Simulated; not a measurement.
**TlCNO: consecutive steps of a trajectory**

The calculation used an electronic-structure code, DFT PBE+D3(BJ), scalar-relativistic, plane waves, PAW. Settings: plane waves to 420 eV, k-mesh 2×2×2 (shifted by 0.5, 0.5, 0.5 steps), Fermi–Dirac smearing 0.1 eV. The mesh is coarse. Spin–orbit coupling is left out, which can shift energies with elements as heavy as these. No spin polarisation.

16 atoms, starting at 1.04 times the perfect crystal's volume (space group Ima2, the cell as given, not relaxed at this level); constant energy, velocities drawn at 1200 K, fixed cell; 102 steps of 2 fs. The run is short and not equilibrated.

Positions in Å, velocities in 0.01 Å/fs, forces in eV/Å; dE is the potential energy from the first frame shown.

```xyz
16
Lattice="0.0000 6.4166 0.0000 0.0000 0.0000 6.4267 7.5001 0.0000 0.0000" Properties=species:S:1:pos:R:3:v100:R:3:forces:R:3 pbc="T T T" time_fs=68.00 dE_eV=0.0000 T_K=390
Tl   -0.0062   -0.0466    1.5615    0.0018   -0.0549   -0.0147    0.0731    0.0678    0.0131
Tl    3.7397    3.2749    4.7559   -0.0168    0.0425   -0.0530    0.0339   -0.3175   -0.1270
Tl    3.7401   -0.0341    1.6329   -0.0330   -0.0308    0.0711   -0.1613    0.0796   -0.1984
Tl    7.4898    3.3231    4.8015    0.0193    0.1725    0.0717    0.1171    0.1383    0.1913
C     5.7959    3.0416    1.8319   -0.1705    0.0321   -0.1950   -0.2350   -0.4526   -1.3247
C     1.9218    6.0295    4.7580    0.4471   -0.3467    0.4942    1.3409   -1.5084    1.1081
C     1.7101    3.3343    1.1661   -0.2639    0.4462    0.3261    0.6387    1.1380    2.1545
C     5.7580    0.1882    4.8691    0.2211    0.2611   -0.6109   -0.4661   -3.2214   -3.9906
N     6.1797    2.7022    2.8962    0.2218   -0.4106   -0.2059    0.1483   -0.4474    1.3320
N     2.5011    5.2868    5.5035    0.7243    0.5235   -0.8613    0.0692    0.2478    0.4784
N     5.7601    0.5254    5.9773    0.0187   -0.9187   -1.1495    0.1514    1.9283    3.1861
N     1.7035    4.2394    1.9607   -0.0978   -0.9000   -0.0984   -0.3038   -0.2695   -0.2183
O     1.3783    0.2797    3.9519   -0.5936   -0.1864    0.1701   -1.2189    2.0350   -1.3505
O     5.4188    3.2143    0.7007   -0.2935   -0.4576   -0.1310   -0.3544    0.9958   -0.5608
O     1.8395    2.3429    0.5032    0.2668   -0.4200   -0.2887   -0.0303   -1.3390   -1.2360
O     5.6920    5.9587    3.8049    0.0512    0.6104    1.3072    0.1970    0.9251    0.5427
16
Lattice="0.0000 6.4166 0.0000 0.0000 0.0000 6.4267 7.5001 0.0000 0.0000" Properties=species:S:1:pos:R:3:v100:R:3:forces:R:3 pbc="T T T" time_fs=70.00 dE_eV=0.0691 T_K=350
Tl   -0.0061   -0.0477    1.5612    0.0023   -0.0539   -0.0147    0.0357    0.1347   -0.0207
Tl    3.7394    3.2758    4.7548   -0.0164    0.0391   -0.0541    0.0464   -0.4037   -0.0985
Tl    3.7395   -0.0347    1.6343   -0.0343   -0.0299    0.0691   -0.1245    0.1162   -0.2300
Tl    7.4902    3.3266    4.8029    0.0204    0.1736    0.0736    0.1143    0.0921    0.2093
C     5.7921    3.0416    1.8259   -0.1833   -0.0648   -0.3417    0.0754   -0.7530   -0.5013
C     1.9328    6.0202    4.7697    0.5008   -0.3881    0.4557   -0.6724    0.9933   -1.5880
C     1.7059    3.3451    1.1761   -0.1410    0.3554    0.4601    0.8907   -2.2682   -0.4871
C     5.7616    0.1882    4.8505    0.1552   -0.1658   -1.0950   -0.3547   -2.0932   -2.0359
N     6.1843    2.6934    2.8939    0.2256   -0.4556   -0.0688   -0.0933   -0.2061    0.6576
N     2.5157    5.2976    5.4869    0.8182    0.4543   -0.6873    1.2944   -1.2519    2.0491
N     5.7607    0.5096    5.9587    0.0413   -0.6262   -0.6428    0.1756    2.3176    4.1700
N     1.7011    4.2210    1.9584   -0.1410   -0.8027   -0.0161   -0.3227    1.6819    1.4132
O     1.3649    0.2785    3.9537   -0.6950    0.0020    0.0754   -0.4621    1.0899   -0.2195
O     5.4125    3.2064    0.6974   -0.3396   -0.3347   -0.2062   -0.4097    1.0424   -0.6857
O     1.8448    2.3329    0.4960    0.2510   -0.4963   -0.3825   -0.2309    0.0735   -0.3210
O     5.6932    5.9720    3.8317    0.0654    0.6321    1.2006    0.0376   -0.5654   -2.3114
16
Lattice="0.0000 6.4166 0.0000 0.0000 0.0000 6.4267 7.5001 0.0000 0.0000" Properties=species:S:1:pos:R:3:v100:R:3:forces:R:3 pbc="T T T" time_fs=72.00 dE_eV=0.3300 T_K=229
Tl   -0.0061   -0.0488    1.5609    0.0025   -0.0524   -0.0153    0.0029    0.1871   -0.0989
Tl    3.7391    3.2765    4.7537   -0.0159    0.0349   -0.0550    0.0595   -0.4936   -0.0849
Tl    3.7388   -0.0353    1.6357   -0.0354   -0.0287    0.0666   -0.1001    0.1450   -0.2901
Tl    7.4906    3.3301    4.8044    0.0215    0.1742    0.0757    0.1124    0.0397    0.2291
C     5.7886    3.0391    1.8182   -0.1452   -0.2092   -0.3520    0.3986   -1.0453    0.3725
C     1.9418    6.0140    4.7762    0.2826   -0.1000    0.0653   -2.0436    2.5928   -3.2718
C     1.7045    3.3485    1.1845    0.0141   -0.1858    0.2375    1.0401   -4.4691   -2.2835
C     5.7642    0.1815    4.8253    0.1157   -0.2975   -1.0049   -0.1376    0.4537    3.1574
N     6.1887    2.6840    2.8934    0.1915   -0.4650   -0.0363   -0.4015    0.0692   -0.1859
N     2.5338    5.3050    5.4760    1.0468    0.2256   -0.3463    2.0248   -2.0688    2.9002
N     5.7617    0.5003    5.9516    0.0676   -0.3266   -0.1526    0.2059    2.0320    2.9464
N     1.6979    4.2073    1.9600   -0.1853   -0.4838    0.2552   -0.3209    2.9486    2.5248
O     1.3505    0.2798    3.9549   -0.7139    0.0892    0.1004    0.1482    0.3558    0.6350
O     5.4052    3.2009    0.6924   -0.3895   -0.2083   -0.2891   -0.4182    1.0537   -0.6891
O     1.8495    2.3231    0.4879    0.2156   -0.4327   -0.3840   -0.3562    0.9818    0.2965
O     5.6946    5.9840    3.8529    0.0547    0.4302    0.6898   -0.2144   -2.7826   -6.1574
16
Lattice="0.0000 6.4166 0.0000 0.0000 0.0000 6.4267 7.5001 0.0000 0.0000" Properties=species:S:1:pos:R:3:v100:R:3:forces:R:3 pbc="T T T" time_fs=74.00 dE_eV=0.3964 T_K=202
Tl   -0.0060   -0.0498    1.5606    0.0024   -0.0506   -0.0166   -0.0171    0.1917   -0.1655
Tl    3.7387    3.2771    4.7526   -0.0153    0.0300   -0.0559    0.0718   -0.5370   -0.1047
Tl    3.7380   -0.0359    1.6370   -0.0363   -0.0273    0.0636   -0.0901    0.1431   -0.3368
Tl    7.4910    3.3335    4.8060    0.0225    0.1745    0.0778    0.0997    0.0195    0.2206
C     5.7863    3.0332    1.8118   -0.0712   -0.3872   -0.2637    0.5233   -1.1708    0.7274
C     1.9442    6.0162    4.7723   -0.0079    0.2678   -0.4096   -1.5730    1.9858   -2.6400
C     1.7064    3.3376    1.1856    0.1805   -0.8513   -0.0875    1.0320   -3.8154   -1.7617
C     5.7663    0.1763    4.8103    0.1053   -0.0875   -0.2124    0.0079    2.1604    6.7079
N     6.1920    2.6748    2.8924    0.1217   -0.4430   -0.1027   -0.6111    0.2506   -0.7777
N     2.5576    5.3066    5.4731    1.2792   -0.0011   -0.0037    1.3484   -1.2223    2.0743
N     5.7633    0.4966    5.9526    0.0978   -0.0706    0.1666    0.2335    1.6838    1.6883
N     1.6937    4.2017    1.9686   -0.2280   -0.1312    0.5568   -0.2981    2.1702    1.8541
O     1.3364    0.2820    3.9577   -0.6848    0.1184    0.1912    0.3346    0.1279    0.8699
O     5.3969    3.1980    0.6858   -0.4342   -0.0842   -0.3561   -0.3224    1.0044   -0.4223
O     1.8534    2.3156    0.4806    0.1720   -0.3054   -0.3397   -0.3667    1.1278    0.4385
O     5.6954    5.9892    3.8593    0.0193    0.0139   -0.1864   -0.3726   -4.1198   -8.3721
16
Lattice="0.0000 6.4166 0.0000 0.0000 0.0000 6.4267 7.5001 0.0000 0.0000" Properties=species:S:1:pos:R:3:v100:R:3:forces:R:3 pbc="T T T" time_fs=76.00 dE_eV=0.0971 T_K=337
Tl   -0.0060   -0.0508    1.5602    0.0023   -0.0490   -0.0181   -0.0136    0.1478   -0.1615
Tl    3.7384    3.2777    4.7515   -0.0145    0.0250   -0.0571    0.0837   -0.5212   -0.1562
Tl    3.7373   -0.0364    1.6382   -0.0372   -0.0261    0.0605   -0.0958    0.1110   -0.3260
Tl    7.4915    3.3370    4.8075    0.0233    0.1748    0.0796    0.0747    0.0462    0.1717
C     5.7857    3.0236    1.8077    0.0019   -0.5676   -0.1718    0.3866   -1.0750    0.4168
C     1.9415    6.0247    4.7599   -0.1226    0.4298   -0.6676    0.1453    0.0320   -0.5722
C     1.7117    3.3145    1.1810    0.3319   -1.2487   -0.1969    0.8522   -1.1304    0.4001
C     5.7684    0.1780    4.8168    0.0953    0.1640    0.7053   -0.1324    0.9712    4.7158
N     6.1936    2.6662    2.8893    0.0349   -0.4060   -0.2215   -0.6490    0.2864   -0.9471
N     2.5850    5.3049    5.4759    1.3579   -0.0487    0.1602   -0.2058    0.5322    0.3057
N     5.7656    0.4975    5.9583    0.1303    0.1548    0.3892    0.2380    1.5880    1.5423
N     1.6888    4.2020    1.9823   -0.2640    0.0211    0.6850   -0.2244    0.0402    0.0074
O     1.3231    0.2845    3.9626   -0.6548    0.1445    0.2807    0.1627    0.3050    0.6152
O     5.3878    3.1976    0.6782   -0.4611    0.0302   -0.3762   -0.1246    0.8930    0.0888
O     1.8564    2.3109    0.4744    0.1332   -0.1991   -0.3032   -0.2770    0.6348    0.1671
O     5.6954    5.9845    3.8455   -0.0165   -0.4071   -1.0693   -0.2206   -2.8609   -6.2680
16
Lattice="0.0000 6.4166 0.0000 0.0000 0.0000 6.4267 7.5001 0.0000 0.0000" Properties=species:S:1:pos:R:3:v100:R:3:forces:R:3 pbc="T T T" time_fs=78.00 dE_eV=-0.0733 T_K=424
Tl   -0.0059   -0.0518    1.5599    0.0023   -0.0479   -0.0193    0.0122    0.0862   -0.0984
Tl    3.7382    3.2781    4.7503   -0.0137    0.0203   -0.0588    0.0955   -0.4812   -0.2138
Tl    3.7366   -0.0369    1.6394   -0.0382   -0.0252    0.0577   -0.1147    0.0716   -0.2699
Tl    7.4920    3.3405    4.8092    0.0239    0.1755    0.0809    0.0455    0.0922    0.1037
C     5.7864    3.0105    1.8049    0.0378   -0.7178   -0.1661    0.0599   -0.7946   -0.3462
C     1.9393    6.0334    4.7456    0.0265    0.3004   -0.6108    1.7111   -1.6428    1.2793
C     1.7197    3.2877    1.1777    0.4459   -1.2147    0.0330    0.5670    1.5531    2.4615
C     5.7701    0.1829    4.8385    0.0531    0.1222    1.0807   -0.3923   -1.4925   -0.0423
N     6.1934    2.6585    2.8836   -0.0460   -0.3735   -0.3368   -0.5267    0.1860   -0.7259
N     2.6119    5.3047    5.4795    1.2386    0.1199    0.1019   -1.5266    1.9152   -1.1522
N     5.7686    0.5028    5.9682    0.1615    0.3761    0.6364    0.2143    1.6251    2.0473
N     1.6832    4.2025    1.9960   -0.2864   -0.1013    0.5790   -0.1004   -1.8165   -1.5463
O     1.3102    0.2878    3.9689   -0.6504    0.1969    0.3331   -0.0896    0.5636    0.2535
O     5.3784    3.1993    0.6708   -0.4619    0.1289   -0.3310    0.1120    0.7433    0.6615
O     1.8587    2.3076    0.4685    0.1081   -0.1682   -0.3105   -0.1395   -0.1218   -0.2881
O     5.6948    5.9729    3.8166   -0.0254   -0.6089   -1.5754    0.0724   -0.4867   -2.1237
16
Lattice="0.0000 6.4166 0.0000 0.0000 0.0000 6.4267 7.5001 0.0000 0.0000" Properties=species:S:1:pos:R:3:v100:R:3:forces:R:3 pbc="T T T" time_fs=80.00 dE_eV=-0.0269 T_K=412
Tl   -0.0059   -0.0527    1.5595    0.0026   -0.0473   -0.0199    0.0520    0.0432   -0.0281
Tl    3.7379    3.2785    4.7491   -0.0127    0.0158   -0.0610    0.1057   -0.4605   -0.2489
Tl    3.7358   -0.0374    1.6406   -0.0394   -0.0247    0.0554   -0.1428    0.0486   -0.2119
Tl    7.4925    3.3441    4.8108    0.0242    0.1765    0.0816    0.0220    0.1179    0.0484
C     5.7873    2.9949    1.8010    0.0185   -0.8166   -0.2858   -0.3007   -0.4351   -1.1440
C     1.9425    6.0367    4.7354    0.3466   -0.0058   -0.3480    2.2728   -2.1697    1.9924
C     1.7295    3.2659    1.1823    0.5169   -0.8590    0.4992    0.3169    2.8750    3.3418
C     5.7705    0.1829    4.8601   -0.0226   -0.2379    0.8271   -0.5500   -2.9895   -3.1141
N     6.1917    2.6513    2.8758   -0.1046   -0.3599   -0.4081   -0.3240    0.0104   -0.3092
N     2.6345    5.3097    5.4799    0.9862    0.4220   -0.1035   -2.1373    2.4704   -1.8300
N     5.7721    0.5125    5.9837    0.1882    0.5862    0.9020    0.1734    1.4255    1.8074
N     1.6773    4.1980    2.0055   -0.2908   -0.4112    0.3219    0.0366   -2.6822   -2.1864
O     1.2971    0.2924    3.9759   -0.6592    0.2618    0.3622   -0.0555    0.5136    0.2284
O     5.3693    3.2027    0.6649   -0.4369    0.2096   -0.2264    0.3021    0.5945    1.0735
O     1.8607    2.3041    0.4619    0.0971   -0.2077   -0.3585   -0.0423   -0.5329   -0.5086
O     5.6943    5.9602    3.7825   -0.0047   -0.5677   -1.6378    0.2713    1.1708    1.0894
```

**Question.** What is the next frame?

**Answer.**
```xyz
16
Lattice="0.0000 6.4166 0.0000 0.0000 0.0000 6.4267 7.5001 0.0000 0.0000" Properties=species:S:1:pos:R:3:v100:R:3:forces:R:3 pbc="T T T" time_fs=82.00 dE_eV=-0.0567 T_K=426
Tl   -0.0058   -0.0537    1.5591    0.0033   -0.0469   -0.0200    0.0993    0.0372    0.0182
Tl    3.7377    3.2788    4.7479   -0.0117    0.0114   -0.0634    0.1121   -0.4772   -0.2488
Tl    3.7350   -0.0379    1.6416   -0.0409   -0.0242    0.0536   -0.1758    0.0522   -0.1792
Tl    7.4929    3.3476    4.8124    0.0243    0.1775    0.0820    0.0091    0.1047    0.0200
C     5.7871    2.9778    1.7935   -0.0469   -0.8625   -0.4991   -0.5127   -0.1356   -1.5118
C     1.9531    6.0331    4.7317    0.6614   -0.2962   -0.0716    1.6460   -1.4445    1.4486
C     1.7404    3.2533    1.1977    0.5586   -0.4384    0.9830    0.2023    2.3608    2.6814
C     5.7692    0.1733    4.8716   -0.1130   -0.7250    0.3212   -0.5755   -3.0739   -3.1840
N     6.1892    2.6441    2.8672   -0.1380   -0.3692   -0.4293   -0.1604   -0.1455    0.0016
N     2.6513    5.3216    5.4753    0.7016    0.7455   -0.3483   -1.9935    2.2258   -1.7232
N     5.7761    0.5262    6.0042    0.2081    0.7352    1.0267    0.1153    0.7377    0.0032
N     1.6715    4.1861    2.0089   -0.2786   -0.7669    0.0414    0.1409   -2.4822   -1.8856
O     1.2838    0.2983    3.9834   -0.6381    0.2946    0.4152    0.4043    0.0299    0.6515
O     5.3610    3.2076    0.6617   -0.3959    0.2748   -0.0914    0.3777    0.4866    1.1646
O     1.8626    2.2993    0.4541    0.0926   -0.2527   -0.4000   -0.0327   -0.2131   -0.1794
O     5.6946    5.9502    3.7511    0.0324   -0.3802   -1.3958    0.3435    1.9373    2.9226
```

Wall times with 16 atoms in the input: PBE+D3(BJ) single point, 1.2 s; PBE+D3(BJ) dynamics run, 1.7 min. They ran on 4 threads (processor not recorded). Launch command: `dft run input.yaml --threads 4 --pin off --max-ram 5120MiB --backend cpu --events-out ev --progress --plain --runs-dir out`. Each time covers all that its run computed. The program was a development build.
